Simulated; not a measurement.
**AlGaN2: a tetragonal deformation path**

The task here is to estimate one member of a computed series from the others.

Method: DFT PBE, scalar-relativistic, plane waves, PAW.

**Starting point**

Symmetry: P-4m2, No. 115, tetragonal system. Conventional cell: a = 3.141 Å, b = 3.141 Å, c = 4.424 Å, α = 90.00°, β = 90.00°, γ = 90.00°. Around Al (site symmetry -4m2) lie 4 N at 1.89 Å. Ga (site symmetry -4m2) is surrounded by 4 N at 1.95 Å. N (site symmetry 2mm) has 2 Al at 1.89 Å and 2 Ga at 1.95 Å as nearest neighbours.

Structure file:

```
CELL_PARAMETERS angstrom
3.14088 0.00000 0.00000
0.00000 3.14088 0.00000
0.00000 0.00000 4.42384
ATOMIC_POSITIONS crystal
Al 0.50000 0.50000 0.50000
Ga 0.00000 0.00000 0.00000
N 0.50000 0.00000 0.73826
N 0.00000 0.50000 0.26174
```

It goes back to an entry of the Materials Project, which need not be the stable form.

No relaxation comes first: the listed cell is the starting point.

The first run:

At fixed volume and fractional coordinates, lengths along (0.000, 0.000, 1.000) are scaled against those across it; ρ is that ratio over its starting value.

input.yaml reads:

```yaml
crystal:
  lattice:
    - [3.3157208543, 0.0, 0.0]
    - [0.0, 3.3157208543, 0.0]
    - [0.0, 0.0, 3.9695854895]
  atoms:
    - { symbol: Al, position: [0.5, 0.5, 0.5] }
    - { symbol: Ga, position: [0.0, 0.0, 0.0] }
    - { symbol: "N", position: [0.5, 0.0, 0.73826481] }
    - { symbol: "N", position: [0.0, 0.5, 0.26173519] }
basis:
  ecutwfc: 420
kpoints:
  mp_grid: { grid: [8, 8, 6] }
hamiltonian:
  xc: pbe
scf:
  occupations: { method: gaussian, width: 0.05 }
output:
  forces: true
  stress: true
  eigenvalues: true
```

The run is started by

```bash
> dft run input.yaml --threads 1 --pin off --max-ram 1228MiB --backend cpu --events-out ev --progress --plain --runs-dir out
```

Steps of the session up to this table: At ρ = 0.850; Point ρ = 1.200; ρ = 0.920; At ρ = 1.100; Point ρ = 0.960; ρ = 1.050; ρ = 0.800; ρ = 1.300.

One table of the session follows, with a row left open; its other results are not shown here.

It belongs to the step «The scan collected». 

| ρ | ΔE (meV/atom) | pressure (GPa) | gap on the mesh (eV) |
| --- | --- | --- | --- |
| 0.800 | 98.2 | 0.8 | 2.40 |
| 0.850 | 56.4 | 2.7 | 2.61 |
| 0.920 | 16.8 | 4.4 | 2.84 |
| 0.960 | ? | ? | ? |
| 1.000 | 0.0 | 5.1 | 2.84 |
| 1.050 | 7.4 | 5.0 | 2.75 |
| 1.100 | 30.6 | 4.6 | 2.63 |
| 1.200 | 129.1 | 3.3 | 2.20 |
| 1.300 | 301.6 | 1.8 | 1.48 |

Estimate the missing values for ρ = 0.960.

Worked estimate for «ΔE (meV/atom)». A straight line through the neighbours (0.920, 16.8) and (1.000, 0.0) gives 16.8 + (0.0 − 16.8) × (0.960 − 0.920) / (1.000 − 0.920) = 8.4; a parabola fitted to 4 rows on both sides gives 4.4.

**Answer.** ΔE (meV/atom): 4.3; pressure (GPa): 4.9; gap on the mesh (eV): 2.88. In «ΔE (meV/atom)» the line misses by +4.1 and the parabola by +0.1.

Time and hardware: 8 of the runs behind this (PBE single point; inputs of 4 atoms) took 2 to 2.7 s of wall time each (median 2.1 s), on one thread (processor not recorded). The program was a development build.
